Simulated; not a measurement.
## Be₂Ag (Fd-3m), one atom moved along a line

All numbers below come from DFT PBEsol, scalar-relativistic, plane waves, PAW. Settings: plane waves to 420 eV, k-mesh 14×14×14 (Γ-centred), Gaussian smearing 0.15 eV. No spin polarisation. Energies are free energies at this smearing, counted from the undisturbed cell; pressure is positive in compression.

The undisturbed cell (relaxed at this level; it needn't be the usual structure):

```
Be Ag
1.0
     0.00000    3.17016    3.17016
     3.17016    0.00000    3.17016
     3.17016    3.17016    0.00000
Be Ag
4 2
Direct
  0.12500 0.12500 0.12500
  0.62500 0.12500 0.12500
  0.12500 0.12500 0.62500
  0.12500 0.62500 0.12500
  0.50000 0.50000 0.50000
  0.75000 0.75000 0.75000
```

Atom 1 (Be) is moved by x along the Cartesian unit vector (0.905, -0.302, -0.302); the cell and all other atoms stay fixed. The cell is metallic on the mesh throughout.

```tsv
x (Å)	ΔE (meV/cell)	force along x on the moved atoms (eV/Å)	pressure (GPa)
-0.6000	1061.7	4.15	6.7
-0.3600	344.9	2.02	2.3
0.0000	0.0	0.00	0.0
0.4800	640.2	-2.94	4.2
```

Cost: 4 runs of about 5.4 core-minutes in all, on Arm Neoverse V2 (shared hosts).